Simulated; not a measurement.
**Debugging a calculation of AlGa3N4**

Someone meant to compute AlGa3N4 with PBE, plane waves and PAW and wrote this input.

```yaml
crystal:
  lattice:
    - [4.47168536, 0.0, 0.0]
    - [0.0, 4.47168536, 0.0]
    - [0.0, 0.0, 4.47168536]
  atoms:
    - { symbol: Al, position: [0.0, 0.0, 0.0] }
    - { symbol: Ga, position: [0.5, 0.5, 0.0] }
    - { symbol: Ga, position: [0.5, 0.0, 0.5] }
    - { symbol: Ga, position: [0.0, 0.5, 0.5] }
    - { symbol: "N", position: [0.75571442, 0.75571442, 0.24428558] }
    - { symbol: "N", position: [0.75571442, 0.24428558, 0.75571442] }
    - { symbol: "N", position: [0.24428558, 0.75571442, 0.75571442] }
    - { symbol: "N", position: [0.24428558, 0.24428558, 0.24428558] }
basis:
  ecutwfc: 110
kpoints:
  mp_grid: { grid: [6, 6, 6] }
hamiltonian:
  xc: pbe
scf:
  occupations: { method: gaussian, width: 0.02 }
  max_iter: 51
output:
  forces: true
  stress: true
  eigenvalues: true
```

Command:

```bash
dft run input.yaml --threads 2 --pin off --max-ram 5120MiB --backend cpu --events-out ev --progress --plain --runs-dir out
```

Output, shortened (HF is the Harris–Foulkes energy, dr2 the density residual in eV):

```text
Warning: basis.ecutwfc = 110 eV is below the records' recommended 420 eV, and the density's cutoff is lower with it unless basis.ecutrho_ratio is high enough to keep the records' density cutoff: compare with a run at a higher cutoff
Pseudopotential: Al, paw, valence charge 3, recommended cutoff 420 eV (normal)
Pseudopotential: Ga, paw, valence charge 13, recommended cutoff 420 eV (normal)
Pseudopotential: N, paw, valence charge 5, recommended cutoff 420 eV (normal)
Crystal: 8 atoms, lattice volume = 89.416 Å³
Basis set: ecut = 110 eV, 251 PW (Γ), exchange–correlation on 32×32×32 points (8 copies of the dense FFT grid, shifted against one another)
Bands: 39, of which v1, the nominal top of the filled ones, is band 31 counted from 1 (30 counted from 0)
Symmetry: 24 space group operations
Space group: P-43m (ITA 215), of the structure as read, at distance tolerance 4.5e-5 Å
k-points: 20 of 216 (time reversal used)
Initial density: superposition of atomic densities, corrected by the library's trained network
SCF iter   1: HF=-13168.400709 eV  Δρ=6.20e-1  dr2=1.67e2
SCF iter   2: HF=-13016.984446 eV  Δρ=2.07e-1  dr2=3.14e1
SCF iter   3: HF=-12998.679930 eV  Δρ=2.77e-2  dr2=5.49e-1
automatic band count: iteration 3 solves 38 bands in place of 39: the levels show a gap, and the empty bands left out lie too high to hold charge; the band table lists the bands solved (type scf.n_extra_bands for more)
SCF iter   4: HF=-12998.606766 eV  Δρ=9.57e-3  dr2=1.42e-1
automatic band count: iteration 4 solves 37 bands in place of 38: the levels show a gap, and the empty bands left out lie too high to hold charge; the band table lists the bands solved (type scf.n_extra_bands for more)
   ...
SCF iter   7: HF=-12998.526319 eV  Δρ=5.34e-5  dr2=3.81e-6
SCF iter   8: HF=-12998.526319 eV  Δρ=2.77e-5  dr2=1.06e-6
SCF iter   9: F=-12998.526319 eV  HF=-12998.526319 eV  Δρ=8.06e-6  dr2=8.54e-8
SCF 1 converged in 9 iterations: F = -12998.526319 eV  dr2 = 8.54e-8
SCF converged after 9 iterations
Free energy (F): -12998.526319 eV
E sigma→0 (E₀):  -12998.526198 eV
Entropy (-TS):   -0.000242 eV (-0.030 meV/atom)
Fermi energy:    9.342566 eV
--- Forces (eV/Å), atoms counted from 1 ---
  atom   1  Al    -0.00000000    -0.00000000     0.00000000
  atom   2  Ga    -0.00000000     0.00000000     0.00000000
  atom   3  Ga    -0.00000000     0.00000000     0.00000000
  atom   4  Ga    -0.00000000     0.00000000    -0.00000000
  atom   5  N     -1.72076084    -1.72076084     1.72076084
  atom   6  N     -1.72076084     1.72076084    -1.72076084
  atom   7  N      1.72076084    -1.72076084    -1.72076084
  atom   8  N      1.72076084     1.72076084     1.72076084
--- Stress (GPa, compression-positive) ---
      -53.810096       0.000000       0.000000
        0.000000     -53.810096      -0.000000
        0.000000      -0.000000     -53.810096
  P = ⅓ Tr σ = -53.8101 GPa (-538.101 kbar)
```

Problem. The run finished without an error. What is wrong all the same?

Solution. The fault is a cutoff far under the potentials' need. The plane waves can't represent the pseudo-wavefunctions. The cure is the recommended cutoff.

Mended input, as a difference (which also takes the iteration limit of the reference run):

```diff
 basis:
-  ecutwfc: 110
+  ecutwfc: 420
 scf:
-  max_iter: 51
```

Result of the mended run: a pressure of 4.99 GPa, a largest force of 0.005 eV/Å, a gap on the mesh of 2.33 eV. The faulty run's energy lay 53.67 eV per atom higher.

Time of the mended run: 4.6 s on 2 threads of Intel(R) Xeon(R) Processor @ 2.70GHz (shared host), peak memory 0.38 GiB.